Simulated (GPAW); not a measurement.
# TaRu (Cmmm) in GPAW: notebook, part 2 of 2

GPAW 26.7.0.

## 3. Relaxation of cell and atoms, PBEsol, target pressure 2 GPa, at which the enthalpy is minimised

File run.py:

```python
from ase import Atoms
from ase.filters import FrechetCellFilter
from ase.io import write
from ase.optimize import BFGS
from ase.units import GPa
from gpaw import GPAW, PW, setup_paths

setup_paths.insert(0, '.')

atoms = Atoms(['Ta', 'Ru'],
              cell=[[1.654122, -2.341613, 0.0],
                    [1.654122, 2.341613, 0.0],
                    [0.0, 0.0, 4.162423]],
              scaled_positions=[[0.5, 0.5, 0.5],
                                [0.0, 0.0, 0.0]],
              pbc=True)

calc = GPAW(mode=PW(600),
            xc='PBEsol',
            kpts={'size': (7, 7, 5), 'gamma': True},
            occupations={'name': 'fermi-dirac', 'width': 0.05},
            nbands=28,
            convergence={'density': 1e-05, 'forces': 0.0001},
            maxiter=150,
            txt='gpaw.txt')
atoms.calc = calc
opt = BFGS(FrechetCellFilter(atoms, scalar_pressure=2 * GPa), trajectory='relax.traj', logfile='-')
done = opt.run(fmax=0.02, steps=60)
calc.write('gs.gpw')
write('result.traj', atoms)
print('Converged:', done)
print('Cell:', atoms.cell.cellpar().round(4))
print('Volume:', round(atoms.get_volume(), 4))
print(atoms.get_scaled_positions().round(5))
```

Potentials or basis: PAW data sets generated in the run's folder for this functional, pw.

Command:

```
> gpaw-setup -f PBEsol Ru Ta
> OMP_NUM_THREADS=1 python run.py
```

gpaw.txt:

```text
__  _  _
 | _ |_)|_||  |
 |__||  | ||/\| - 26.7.0

Input parameters:
  mode=PW(ecut=600.0),
  convergence={'density': 1e-05, 'forces': 0.0001},
  kpts=MonkhorstPack(size=(7, 7, 5), gamma=True),
  maxiter=150,
  nbands=28,
  occupations=Occupations(name='fermi-dirac', width=0.05),
  xc=XC(name='PBEsol')

Diagonalizing LCAO Hamiltonian
Converting LCAO to pw mode

           Ta

       Ru

Atoms  # Å, Bohr magnetons
|   | symbol |        x |        y |        z |    initial magnetic moments |
|---|--------|----------|----------|----------|-----------------------------|
| 0 |     Ta | 1.654122 | 0.000000 | 2.081212 | ( 0.0000,  0.0000,  0.0000) |
| 1 |     Ru | 0.000000 | 0.000000 | 0.000000 | ( 0.0000,  0.0000,  0.0000) |

Unit cell  # Å
| periodic |        x |         y |        z |  lengths |     angles |
|----------|----------|-----------|----------|----------|------------|
|      yes | 1.654122 | -2.341613 | 0.000000 | 2.866927 |  90.000000 |
|      yes | 1.654122 |  2.341613 | 0.000000 | 2.866927 |  90.000000 |
|      yes | 0.000000 |  0.000000 | 4.162423 | 4.162423 | 109.525018 |
[... 206 lines left out ...]
No gap
No difference between direct/indirect transitions

Stress tensor  # eV/Ang^3
|        x |        y |        z |
|----------|----------|----------|
| 0.041595 | 0.000000 | 0.000000 |
| 0.000000 | 0.055331 | 0.000000 |
| 0.000000 | 0.000000 | 0.058926 |

Forces  # eV/Ang
|        x |       y |       z |
|----------|---------|---------|
| -0.00000 | 0.00000 | 0.00000 |  # Ta   0
|  0.00000 | 0.00000 | 0.00000 |  # Ru   1
[... 5 lines left out ...]
       Ru

Atoms  # Å, Bohr magnetons
[... 2068 lines left out ...]
|iter:   1| |  -21.927728 | +0.77 |       |      |
|iter:   2| |  -21.882059 | -2.30 | -1.31 |      |
|iter:   3| |  -21.532876 | -2.16 | -1.34 |      |
|iter:   4| |  -21.594013 | -3.03 | -1.98 |      |
|iter:   5| |  -21.522570 | -3.34 | -1.67 |      |
|iter:   6| |  -21.522315 | -5.09 | -2.52 |      |
|iter:   7| |  -21.522365c| -6.35 | -3.15 |      |
|iter:   8| |  -21.522361c| -7.60c| -3.92 |      |
|iter:   9| |  -21.522362c| -7.75c| -4.56 |      |
|iter:  10| |  -21.522362c| -8.48c| -5.25c|      |
|iter:  11| |  -21.522362c| -9.45c| -6.29c| -infc|

Converged in 11 steps
Energy contributions relative to reference atoms: (reference = -547228.179055)

Energy contributions:
  Kinetic:           4.530264
  Coulomb:          -8.911292
  Zero:             -0.414155
  External:          0.000000
  Xc:              -16.713216
  Entropy:          -0.027928
  Spinorbit:         0.000000
  ----------------------------
  Free energy:     -21.536326
  Extrapolated:    -21.522362
[... 28 lines left out ...]
No gap
No difference between direct/indirect transitions

Stress tensor  # eV/Ang^3
|        x |         y |         z |
|----------|-----------|-----------|
| 0.015563 |  0.000000 |  0.000000 |
| 0.000000 |  0.010768 | -0.000000 |
| 0.000000 | -0.000000 | -0.007998 |

Forces  # eV/Ang
|        x |       y |       z |
|----------|---------|---------|
|  0.00000 | 0.00000 | 0.00000 |  # Ta   0
| -0.00000 | 0.00000 | 0.00000 |  # Ru   1
[... 226 lines left out ...]
Stress tensor  # eV/Ang^3
|         x |         y |         z |
|-----------|-----------|-----------|
| -0.013742 |  0.000000 |  0.000000 |
|  0.000000 |  0.001605 | -0.000000 |
|  0.000000 | -0.000000 | -0.014821 |

Forces  # eV/Ang
|        x |        y |       z |
|----------|----------|---------|
| -0.00000 | -0.00000 | 0.00000 |  # Ta   0
| -0.00000 |  0.00000 | 0.00000 |  # Ru   1

Interpolating wave functions to new cell

            Ta
[... 695 lines left out ...]
Stress tensor  # eV/Ang^3
|         x |         y |         z |
|-----------|-----------|-----------|
| -0.013358 |  0.000000 |  0.000000 |
|  0.000000 | -0.013127 |  0.000000 |
|  0.000000 |  0.000000 | -0.011951 |

Forces  # eV/Ang
|       x |        y |       z |
|---------|----------|---------|
| 0.00000 |  0.00000 | 0.00000 |  # Ta   0
| 0.00000 | -0.00000 | 0.00000 |  # Ru   1

# Writing to gs.gpw (mode='')
```

stdout:

```text
Step          Energy          fmax
BFGS:    0      -20.762772        1.151276
BFGS:    1      -20.797149        0.623240
BFGS:    2      -20.808148        0.241318
BFGS:    3      -20.809176        0.231113
BFGS:    4      -20.815803        0.204303
BFGS:    5      -20.816831        0.192841
BFGS:    6      -20.821820        0.193997
BFGS:    7      -20.849380        0.637903
BFGS:    8      -21.050999        0.577398
BFGS:    9      -21.148537        0.435630
BFGS:   10      -21.160675        0.217205
BFGS:   11      -21.162683        0.084005
BFGS:   12      -21.163347        0.041652
BFGS:   13      -21.163414        0.013467
Converged: True
Cell: [ 3.0232  3.0232  3.368  90.     90.     90.0131]
Volume: 30.7819
[[0.5 0.5 0.5]
 [0.  0.  0. ]]
```

Results:

```yaml
Free_energy: -21.5477 eV
Relaxed_volume: 15.39 Å³/atom
Relaxed_cell: a = 3.023 Å, b = 3.023 Å, c = 3.368 Å, α = 90.00°, β = 90.00°, γ = 90.01°
Space_group_after_relaxing_to_0.05_Å: P4/mmm (No. 123)
Energy_change_on_relaxing_the_enthalpy_is_what_falls: -191.3 meV/atom
Ionic_steps: 14
Pressure_after_relaxing: 2.1 GPa
Band_gap_on_the_k_mesh: none (metal or under the smearing width)
```

Stress tensor (GPa, compression positive):
```
2.14 0.00 0.00
0.00 2.10 0.00
0.00 0.00 1.91
```

Step by step:
```tsv
step	energy change (eV)	largest force (eV/Å)	pressure (GPa)	volume (Å³)
1	0.0000	0.0000	-8.32	32.24
2	-0.0258	0.0000	-3.08	31.53
3	-0.0287	0.0000	2.41	30.86
4	-0.0297	0.0000	2.39	30.86
5	-0.0358	0.0000	2.37	30.80
6	-0.0375	0.0000	2.05	30.84
7	-0.0448	0.0000	1.25	30.97
8	-0.0770	0.0000	-1.54	31.43
9	-0.2777	0.0000	-0.50	31.24
10	-0.3692	0.0000	-0.98	31.07
11	-0.3799	0.0000	1.44	30.84
12	-0.3811	0.0000	2.36	30.74
13	-0.3820	0.0000	2.28	30.75
14	-0.3825	0.0000	2.05	30.78
```

Final structure:
```cif
data_structure
_symmetry_space_group_name_H-M 'P 1'
_symmetry_Int_Tables_number 1
_cell_length_a 3.0232
_cell_length_b 3.0232
_cell_length_c 3.3680
_cell_angle_alpha 90.000
_cell_angle_beta 90.000
_cell_angle_gamma 90.013
_cell_volume 30.78
loop_
_atom_site_label
_atom_site_type_symbol
_atom_site_fract_x
_atom_site_fract_y
_atom_site_fract_z
_atom_site_occupancy
Ta1 Ta 0.50000 0.50000 0.50000 1
Ru1 Ru 0.00000 0.00000 0.00000 1
```

Levels at points of the mesh, in eV from the Fermi level:
| k point | band 11 | band 12 | band 13 | band 14 | band 15 | band 16 | band 17 | band 18 |
| --- | --- | --- | --- | --- | --- | --- | --- | --- |
| (0.00, 0.00, 0.00) | -5.76 | -2.37 | -2.37 | -1.46 | 0.45 | 1.87 | 4.50 | 4.63 |

Caveat: the real-space grid changes only in steps as the cell moves.

## 4. Relaxation of cell and atoms, PBEsol, target pressure 5 GPa, at which the enthalpy is minimised

Changes to run.py since step 3:

```diff
@@ -26,3 +26,3 @@
 atoms.calc = calc
-opt = BFGS(FrechetCellFilter(atoms, scalar_pressure=2 * GPa), trajectory='relax.traj', logfile='-')
+opt = BFGS(FrechetCellFilter(atoms, scalar_pressure=5 * GPa), trajectory='relax.traj', logfile='-')
 done = opt.run(fmax=0.02, steps=60)
```

Command:

```
> gpaw-setup -f PBEsol Ru Ta
> OMP_NUM_THREADS=1 python run.py
```

Hardware: 1 thread of AMD EPYC 9R45 (Zen 5), shared host.

The run converged. Its results:

```yaml
Free_energy: -21.5281 eV
Relaxed_volume: 15.17 Å³/atom
Relaxed_cell: a = 3.144 Å, b = 3.144 Å, c = 3.070 Å, α = 90.00°, β = 90.00°, γ = 89.98°
Space_group_after_relaxing_to_0.05_Å: P4/mmm (No. 123)
Energy_change_on_relaxing_the_enthalpy_is_what_falls: -181.7 meV/atom
Ionic_steps: 20
Pressure_after_relaxing: 5.1 GPa
Band_gap_on_the_k_mesh: none (metal or under the smearing width)
```

Stress tensor (GPa, compression positive):
```
4.99 0.00 0.00
0.00 5.09 0.00
0.00 0.00 5.15
```

The path:
```csv
step,energy change (eV),largest force (eV/Å),pressure (GPa),volume (Å³)
1,0.0000,0.0000,-8.32,32.24
2,-0.0285,0.0000,-1.45,31.33
3,-0.0199,0.0000,5.53,30.52
4,-0.0216,0.0000,5.36,30.53
5,-0.0262,0.0000,5.16,30.48
6,-0.0283,0.0000,4.97,30.51
7,-0.0319,0.0000,4.77,30.55
8,-0.0376,0.0000,4.59,30.61
9,-0.1519,0.0000,2.73,31.00
10,-0.3300,0.0000,0.29,31.07
11,-0.3557,0.0000,2.97,30.60
12,-0.3544,0.0000,3.69,30.48
13,-0.3589,0.0000,4.82,30.35
14,-0.0702,0.0000,16.22,29.66
15,-0.3605,0.0000,5.22,30.32
16,-0.3605,0.0000,5.46,30.29
17,-0.3600,0.0000,5.80,30.26
18,-0.3604,0.0000,5.79,30.27
19,-0.3625,0.0000,5.34,30.32
20,-0.3635,0.0000,5.08,30.34
```

Final structure:
```
Ta Ru
1.0
     2.22356   -2.22269    0.00000
     2.22356    2.22269    0.00000
     0.00000    0.00000    3.06984
Ta Ru
1 1
Direct
  0.50000 0.50000 0.50000
  0.00000 0.00000 0.00000
```

Levels at points of the mesh, in eV from the Fermi level:
```csv
k point,band 12,band 13,band 14,band 15,band 16,band 17
"(0.00, 0.00, 0.00)",-2.67,-2.43,-2.43,0.84,1.21,4.34
```

Caveat: the real-space grid changes only in steps as the cell moves. Spin-orbit coupling is left out, which matters for the levels of Ta.

## 5. Relaxation of cell and atoms, PBEsol, target pressure 10 GPa, at which the enthalpy is minimised

Changes to run.py since step 4:

```diff
@@ -26,3 +26,3 @@
 atoms.calc = calc
-opt = BFGS(FrechetCellFilter(atoms, scalar_pressure=5 * GPa), trajectory='relax.traj', logfile='-')
+opt = BFGS(FrechetCellFilter(atoms, scalar_pressure=10 * GPa), trajectory='relax.traj', logfile='-')
 done = opt.run(fmax=0.02, steps=60)
```

Command:

```
> gpaw-setup -f PBEsol Ru Ta
> OMP_NUM_THREADS=1 python run.py
```

Hardware: 1 thread of AMD EPYC 9R45 (Zen 5), shared host.

The run converged. Its results:

- Free energy: -21.5040 eV
- Relaxed volume: 14.92 Å³/atom
- Relaxed cell: a = 3.123 Å, b = 3.123 Å, c = 3.059 Å, α = 90.00°, β = 90.00°, γ = 89.98°
- Space group after relaxing (to 0.05 Å): P4/mmm (No. 123)
- Energy change on relaxing (the enthalpy is what falls): -170.2 meV/atom
- Ionic steps: 18
- Pressure after relaxing: 10.1 GPa
- Band gap on the k mesh: none (metal or under the smearing width)

Stress tensor (GPa, compression positive):
```
10.02  0.00  0.00
 0.00 10.12  0.00
 0.00  0.00 10.06
```

Step by step:
| step | energy change (eV) | largest force (eV/Å) | pressure (GPa) | volume (Å³) |
| --- | --- | --- | --- | --- |
| 1 | 0.0000 | 0.0000 | -8.32 | 32.24 |
| 2 | -0.0284 | 0.0000 | 1.35 | 31.00 |
| 3 | 0.0079 | 0.0000 | 10.80 | 29.97 |
| 4 | 0.0040 | 0.0000 | 10.36 | 30.01 |
| 5 | -0.0026 | 0.0000 | 9.64 | 30.01 |
| 6 | -0.0021 | 0.0000 | 9.88 | 30.00 |
| 7 | -0.0010 | 0.0000 | 10.83 | 29.93 |
| 8 | -0.0032 | 0.0000 | 11.23 | 29.91 |
| 9 | -0.0892 | 0.0000 | 15.18 | 29.75 |
| 10 | -0.2608 | 0.0000 | 11.78 | 29.88 |
| 11 | -0.3250 | 0.0000 | 11.78 | 29.71 |
| 12 | -0.3297 | 0.0000 | 10.80 | 29.78 |
| 13 | -0.3348 | 0.0000 | 10.44 | 29.83 |
| 14 | -0.3352 | 0.0000 | 10.42 | 29.83 |
| 15 | -0.3357 | 0.0000 | 10.58 | 29.81 |
| 16 | -0.3367 | 0.0000 | 10.55 | 29.80 |
| 17 | -0.3391 | 0.0000 | 10.26 | 29.82 |
| 18 | -0.3403 | 0.0000 | 10.07 | 29.84 |

Final structure:
```
Ta Ru
1.0
     2.20886   -2.20802    0.00000
     2.20886    2.20802    0.00000
     0.00000    0.00000    3.05928
Ta Ru
1 1
Direct
  0.50000 0.50000 0.50000
  0.00000 0.00000 0.00000
```

Levels at points of the mesh, in eV from the Fermi level:
```csv
k point,band 11,band 12,band 13,band 14,band 15,band 16,band 17,band 18
"(0.00, 0.00, 0.00)",-6.44,-2.71,-2.50,-2.49,0.88,1.20,4.44,4.44
```

Caveat: the real-space grid changes only in steps as the cell moves.

## 6. Summary

| cell | target pressure | gap on the mesh (eV) | pressure (GPa) |
| --- | --- | --- | --- |
| relaxed | - | none | 0.0 |
| relaxed to 2 GPa | 2 GPa | none | 2.1 |
| relaxed to 5 GPa | 5 GPa | none | 5.1 |
| relaxed to 10 GPa | 10 GPa | none | 10.1 |

Alike in all rows: task relaxation of cell and atoms; level PBEsol; potentials or basis PAW data sets generated in the run's folder for this functional, pw; no spin polarisation; k mesh 7 × 7 × 5; cutoff (eV) 600; smearing fermi-dirac 0.05 eV.

Caveats: the real-space grid changes only in steps as the cell moves.

Absolute energies hang on the potentials; compare differences alone.
